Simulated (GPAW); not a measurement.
# CdSnAs2 (I-42d) in GPAW: notebook, part 2 of 2

GPAW 26.7.0.

## 3. Dielectric tensor, PBEsol

run.py reads:

```python
import numpy as np
from ase import Atoms
from ase.dft.bandgap import bandgap
from ase.io import write
from gpaw import GPAW, PW, setup_paths
from gpaw.response.df import DielectricFunction

setup_paths.insert(0, '.')

atoms = Atoms(['Sn', 'Sn', 'Cd', 'Cd', 'As', 'As', 'As', 'As'],
              cell=[[-3.0730450726, 3.0730450726, 6.021164528],
                    [3.0730450726, -3.0730450726, 6.021164528],
                    [3.0730450726, 3.0730450726, -6.021164528]],
              scaled_positions=[[0.5, 0.5, 0.0],
                                [0.25, 0.75, 0.5],
                                [0.75, 0.25, 0.5],
                                [0.0, 0.0, 0.0],
                                [0.875, 0.37964141, 0.00464141],
                                [0.12964141, 0.125, 0.50464141],
                                [0.375, 0.87035859, 0.99535859],
                                [0.62035859, 0.625, 0.49535859]],
              pbc=True)

calc = GPAW(mode=PW(450),
            xc='PBEsol',
            kpts={'size': (4, 4, 4), 'gamma': True},
            occupations={'name': 'fermi-dirac', 'width': 0.001},
            nbands=57,
            convergence={'density': 1e-06},
            maxiter=150,
            txt='gpaw.txt')
atoms.calc = calc
energy = atoms.get_potential_energy()
calc.write('gs.gpw')
write('result.traj', atoms)
print(f'Energy: {energy:.6f} eV')
print('Fermi level:', round(calc.get_fermi_level(), 4), 'eV')
print(f'Gap: {bandgap(calc)[0]:.4f} eV, direct: {bandgap(calc, direct=True)[0]:.4f} eV')

for size in [(4, 4, 4), (5, 5, 5)]:
    name = 'x'.join(str(n) for n in size)
    dense = calc.fixed_density(kpts={'size': size, 'gamma': True},
                               nbands=106, convergence={'bands': 100, 'eigenstates': 1e-7},
                               update_fermi_level=True, txt=f'dense-{name}.txt')
    dense.write(f'{name}.gpw', mode='all')
    df = DielectricFunction(f'{name}.gpw', frequencies=np.array([0.0]), hilbert=False, eta=0.001,
                            ecut=80, nbands=100, intraband=False, txt=f'df-{name}.txt')
    for xc in ['RPA', 'LR0.1', 'ALDA_X']:
        for direction in ['x', 'y', 'z', [0, 1, 1], [1, 0, 1], [1, 1, 0]]:
            e0, e = df.get_macroscopic_dielectric_constant(xc=xc, direction=direction)
            print(f'{name} {xc} {direction}: {e0:.4f} without, {e:.4f} with local fields')
```

Potentials or basis: PAW data sets generated in the run's folder for this functional, pw.

The run is started by

```bash
gpaw-setup -f PBEsol As Cd Sn
OMP_NUM_THREADS=1 python run.py
```

gpaw.txt:

```text
__  _  _
 | _ |_)|_||  |
 |__||  | ||/\| - 26.7.0

Input parameters:
  mode=PW(ecut=450.00000000000006),
  convergence={'density': 1e-06},
  kpts=MonkhorstPack(size=(4, 4, 4), gamma=True),
  maxiter=150,
  nbands=57,
  occupations=Occupations(name='fermi-dirac', width=0.001),
  xc=XC(name='PBEsol')

Diagonalizing LCAO Hamiltonian
Converting LCAO to pw mode

        As

           Sn
               As
             Cd

                  Sn
                       As

           Cd
                As

Atoms  # Å, Bohr magnetons
|   | symbol |         x |        y |         z |    initial magnetic moments |
|---|--------|-----------|----------|-----------|-----------------------------|
| 0 |     Sn |  0.000000 | 0.000000 |  6.021165 | ( 0.0000,  0.0000,  0.0000) |
| 1 |     Sn |  3.073045 | 0.000000 |  3.010582 | ( 0.0000,  0.0000,  0.0000) |
| 2 |     Cd | -0.000000 | 3.073045 |  3.010582 | ( 0.0000,  0.0000,  0.0000) |
| 3 |     Cd |  0.000000 | 0.000000 |  0.000000 | ( 0.0000,  0.0000,  0.0000) |
| 4 |     As | -1.507996 | 1.536523 |  7.526456 | ( 0.0000,  0.0000,  0.0000) |
| 5 |     As |  1.536523 | 1.565049 | -1.505291 | ( 0.0000,  0.0000,  0.0000) |
| 6 |     As |  4.581041 | 1.536523 |  1.505291 | ( 0.0000,  0.0000,  0.0000) |
| 7 |     As |  1.536523 | 1.507996 |  4.515873 | ( 0.0000,  0.0000,  0.0000) |

Unit cell  # Å
| periodic |         x |         y |         z |  lengths |     angles |
|----------|-----------|-----------|-----------|----------|------------|
|      yes | -3.073045 |  3.073045 |  6.021165 | 7.425741 | 131.107828 |
|      yes |  3.073045 | -3.073045 |  6.021165 | 7.425741 | 131.107828 |
|      yes |  3.073045 |  3.073045 | -6.021165 | 7.425741 |  71.641819 |

Number of symmetries: 4
Symmetry operations  # r_c * U_cc + t_c -> r_c
|   | kind |            matrix            |
|---|------|------------------------------|
| 0 |  E   |  1, 0, 0,  0, 1, 0,  0, 0, 1 |
| 1 |  C2  |  0, 1, 0,  1, 0, 0, -1,-1,-1 |
| 2 |  S4  |  0, 0, 1, -1,-1,-1,  0, 1, 0 |
| 3 |  S4  | -1,-1,-1,  0, 0, 1,  1, 0, 0 |

BZ-sampling:
  Number of BZ points: 64
  Number of IBZ points: 14

  Monkhorst-Pack size: [4, 4, 4]
  Monkhorst-Pack shift: [0.125, 0.125, 0.125]

K-points  # in reciprocal-cell coordinates
|     |                                coordinates |     weight |
|-----|--------------------------------------------|------------|
|   0 | (  0.00000000,   0.00000000,   0.00000000) | 0.01562500 |
|   1 | (  0.25000000,  -0.25000000,   0.00000000) | 0.06250000 |
|   2 | (  0.25000000,  -0.25000000,   0.25000000) | 0.06250000 |
|   3 | (  0.25000000,   0.00000000,   0.00000000) | 0.12500000 |
|   4 | (  0.25000000,   0.25000000,  -0.25000000) | 0.03125000 |
|   5 | (  0.25000000,   0.25000000,   0.25000000) | 0.03125000 |
|   6 | (  0.50000000,   0.00000000,   0.25000000) | 0.12500000 |
|   7 | (  0.50000000,   0.00000000,   0.50000000) | 0.06250000 |
|   8 | (  0.50000000,   0.25000000,   0.00000000) | 0.12500000 |
|   9 | (  0.50000000,   0.25000000,   0.25000000) | 0.12500000 |
| ... |                                            |            |
|  13 | (  0.50000000,   0.50000000,   0.50000000) | 0.01562500 |

Plane wave coefficients: 4960
Cutoff: 450.00000000000006 eV

Spin-components: 1 (collinear spins)
Bands:           57
Projectors:      44
Spin-degeneracy: 2
Datatype:        complex128

Parallelization:
  kpt:    1
  domain: 1
  band:   1

Density:
  Valence electrons: 72.0
  Components: 1
  Grid points: [40 40 40]
  Charge: 0.0  # |e|

Potential:
  Grid points: [40 40 40]

species:
  Sn:
    name:    Tin
    Z:       50.0
    valence: 14
    core:    36
    charge:  0.0  # [|e|]
    compensation charges:
      type: gauss
      rc: 0.38  # [Å]
      lmax: 2
    cutoffs:
      filter: 2.23  # [Å]
      core: 2.35  # [Å]
    projectors
    | kind |    occ | energy [eV] | rcut [Å] |
    |------|--------|-------------|----------|
    |   5s |  2.000 |     -10.584 |    1.201 |
    |   5p |  2.000 |      -3.711 |    1.270 |
    |   4d | 10.000 |     -25.798 |    1.185 |
    |    s |        |      16.628 |    1.201 |
    |    p |        |      23.501 |    1.270 |
    |    d |        |       1.413 |    1.185 |

    Using partial waves for Sn as LCAO basis

  Cd:
    name:    Cadmium
    Z:       48.0
    valence: 12
    core:    36
    charge:  0.0  # [|e|]
    compensation charges:
      type: gauss
      rc: 0.38  # [Å]
      lmax: 2
    cutoffs:
      filter: 2.12  # [Å]
      core: 2.62  # [Å]
    projectors
    | kind |    occ | energy [eV] | rcut [Å] |
    |------|--------|-------------|----------|
    |   5s |  2.000 |      -5.696 |    1.191 |
    |   5p |  0.000 |      -1.145 |    1.228 |
    |   4d | 10.000 |     -11.735 |    1.164 |
    |    s |        |      21.516 |    1.191 |
    |    p |        |      26.066 |    1.228 |
    |    d |        |      15.476 |    1.164 |

    Using partial waves for Cd as LCAO basis

  As:
    name:    Arsenic
    Z:       33.0
    valence: 5
    core:    28
    charge:  0.0  # [|e|]
    compensation charges:
      type: gauss
      rc: 0.33  # [Å]
      lmax: 2
    cutoffs:
      filter: 1.87  # [Å]
      core: 2.96  # [Å]
    projectors
    | kind |    occ | energy [eV] | rcut [Å] |
    |------|--------|-------------|----------|
    |   4s |  2.000 |     -14.495 |    1.058 |
    |   4p |  3.000 |      -5.197 |    1.058 |
    |    s |        |      12.716 |    1.058 |
    |    p |        |      22.014 |    1.058 |
    |    d |        |       0.000 |    1.058 |

    Using partial waves for As as LCAO basis

Reference energy: -885914.199707  # eV

eigensolver:
  PPCG
  Converge bands: occupied
  niter=2

density mixing:
  MSR1-Mixer
  Pratt-step length: 0.05
  Maximum mixing coefficient: 0.75
  Old densities: 10
  SVD Regularization: 0.005
  Good broyden scale: 1.0
  Trust region scale: 1.0
  Backstep threshold: 4.0
  History deletion threshold: 6.0
  Fourier metric: weight=20.0, sigma=0.015

occupation numbers:
  Fermi-Dirac:
    width: 0.0010  # eV

poisson solver:
  ecut: 3600.0000000000005  # eV

xc functional:
  name: PBEsol with 2 nearest neighbor stencil

convergence criteria:
- Maximum integral of absolute [dens]ity change: 1e-06 electrons / valence electron
- Maximum [total energy] change in last 3 cyles: 0.0005 eV / valence electron
- Maximum integral of absolute [eigenst]ate change: 4e-08 eV^2 / valence electron
maximum number of iterations: 150

SCF iterations
|iter     | |      energy | eigst |  dens |
|---------|-|-------------|-------|-------|
|iter:   1| |  -33.557325 | -0.03 |       |
|iter:   2| |  -33.412901 | -1.98 | -1.21 |
|iter:   3| |  -32.899912 | -1.45 | -1.25 |
|iter:   4| |  -32.700562 | -2.02 | -1.67 |
|iter:   5| |  -32.668298 | -3.15 | -2.01 |
|iter:   6| |  -32.667857c| -4.21 | -2.36 |
|iter:   7| |  -32.667905c| -5.45 | -3.23 |
|iter:   8| |  -32.667915c| -6.20 | -3.75 |
|iter:   9| |  -32.667916c| -7.28 | -4.36 |
|iter:  10| |  -32.667916c| -7.45c| -4.82 |
|iter:  11| |  -32.667916c| -7.87c| -5.34 |
|iter:  12| |  -32.667916c| -8.19c| -5.97 |
|iter:  13| |  -32.667916c| -8.52c| -6.31c|

Converged in 13 steps
Energy contributions relative to reference atoms: (reference = -885914.199707)

Energy contributions:
  Kinetic:          58.128562
  Coulomb:         -54.612582
  Zero:              0.255251
  External:          0.000000
  Xc:              -36.439147
  Entropy:          -0.000000
  Spinorbit:         0.000000
  ----------------------------
  Free energy:     -32.667916
  Extrapolated:    -32.667916

dipole moment: (-20.421812, -20.669332, 0.345903)  # |e|*Ang

Fermi level: 4.342
Eigenvalues  # (at kpt = [0.000, 0.000, 0.000])
| band index |      eig [eV] | occ [0-2] |
|------------|---------------|-----------|
|          0 |       -17.167 |     2.000 |
|        ... |               |           |
|         28 |         0.943 |     2.000 |
|         29 |         1.219 |     2.000 |
|         30 |         1.418 |     2.000 |
|         31 |         2.263 |     2.000 |
|         32 |         2.263 |     2.000 |
|         33 |         3.858 |     2.000 |
|         34 |         4.294 |     2.000 |
|         35 |         4.294 |     2.000 |
|         36 |         4.408 |     0.000 |
|         37 |         5.678 |     0.000 |
|         38 |         6.139 |     0.000 |
|         39 |         7.382 |     0.000 |
|         40 |         7.382 |     0.000 |
|         41 |         7.724 |     0.000 |
|         42 |         8.311 |     0.000 |
|         43 |         8.540 |     0.000 |
|        ... |               |           |
|         56 |        13.848 |     0.000 |

Gap: 0.114 eV
Transition (v -> c):
  (s=0, k=0, n=35, [0.00, 0.00, 0.00]) -> (s=0, k=0, n=36, [0.00, 0.00, 0.00])
No difference between direct/indirect transitions
# Writing to gs.gpw (mode='')
```

It took 22 min on 1 thread of Intel Xeon 6975P-C (Granite Rapids), shared host; peak memory 3.7 GiB.

Results:

```
Free energy                             : -32.6679 eV
Band gap on the k mesh                  : 0.11 eV, direct
Electronic dielectric tensor (diagonal) : 16.79, 16.79, 23.34
```

Electronic dielectric tensor:
```
16.79  0.00  0.00
 0.00 16.79  0.00
 0.00  0.00 23.34
```

Caveat: the dielectric constant isn't converged in the k mesh; the gap is small at this level, which inflates the dielectric constant; the long-wavelength limit can be off by several per cent where d states take part; spin-orbit coupling is left out, which moves the levels of the heavy elements; an odd mesh through Γ misses points on the zone boundary, where band edges often lie.

## 4. Against experiment

Step 2. Measured gap of CdSnAs2: 0.26 eV (direct; 300 K; a printed reference work, data compilation, original work of 1975). This calculation gives 0.12 eV (-0.14 eV). 2 values of this kind are on record (0.26 to 0.278 eV); this one was drawn at random. Spin-orbit coupling on As, Cd, Sn is left out. The value is that of LDA on a finite k mesh, which can miss the band edges, without temperature or zero-point motion. Semilocal functionals fall short of measured gaps as a rule. The cell is a database's relaxed one, not the measured one, which moves gaps too.

Step 3. Against the measured gap of CdSnAs2, 0.26 eV (direct; 300 K; a printed reference work, data compilation, original work of 1975), the calculated 0.11 eV is off by -0.15 eV. 2 values of this kind are on record (0.26 to 0.278 eV); this one was drawn at random. Spin-orbit coupling on As, Cd, Sn is left out. The value is that of PBEsol on a finite k mesh, which can miss the band edges, without temperature or zero-point motion. Semilocal functionals fall short of measured gaps as a rule. The cell is a database's relaxed one, not the measured one, which moves gaps too.
